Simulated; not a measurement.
A crystal relaxed with r2SCAN+rVV10 has space group P4_2/nmc:1 (No. 137) and a = 4.258 Å, c = 5.769 Å.

```
atom  site       x       y       z
  Na    2a  0.5000  0.5000  0.5000
  Xx    2b  0.5000  0.5000  0.0000
   H    8g  0.0000  0.2344  0.3787
```

With r2SCAN the valence top lies at Γ and the conduction bottom at Γ–Z (0.45 of the way from Γ), 6.81 eV higher; the smallest vertical gap, at Γ–Z (0.40 of the way from Γ), is 6.86 eV. The HSE06 gap is indirect, 7.59 eV (Γ to Γ–Z (0.45 of the way from Γ)), below the direct gap of 7.65 eV at Γ–Z (0.40 of the way from Γ). PBE0 gives an indirect gap of 8.33 eV, from Γ to Γ–Z (0.45 of the way from Γ); the least direct gap is 8.39 eV at Γ–Z (0.40 of the way from Γ). Meshes: r2SCAN 6×6×4, HSE06 4×4×4, PBE0 4×4×4. r2SCAN's ε∞ is 2.5 along all three axes, to this precision.

Q: Which element is Xx?
A. In
B. Al
C. Tl
D. B

A: D. Xx is B: NaBH₄ (P4_2/nmc) from a database structure. Na has 12 H at 2.40–2.51 Å and 6 B at 2.88–3.01 Å; B has 4 H at 1.22 Å and 6 Na at 2.88–3.01 Å; H has 1 B at 1.22 Å and 3 Na at 2.40–2.51 Å.

Spin-unpolarised throughout; all numbers are computed.

Where an edge lies off the special points, it is a point of the mesh or the k point where a search put PBE's edge or least direct gap, reused for the other functionals, whose own edges may lie a little apart.

The meshes of the hybrids are coarse, so their gaps aren't converged to the digits shown.

For a response run the program warns that the ground state's bands aren't all converged, so ε∞ carries an extra error.

Timing: 7 timed runs behind this (inputs of 12 atoms) took 43 s to 2.6 min of wall time each (median 66 s), on one NVIDIA H100 GPU, with 2 threads of AMD EPYC 7R13 (Zen 3). Among them: r2SCAN single point, 43 s; PBE band structure, 49 s; r2SCAN+rVV10 relaxation, 66 s; PBE0 single point, 2 min; HSE06 single point, 2.5 min. Each time covers all that its run computed. The hosts were shared, and the program was a development build.
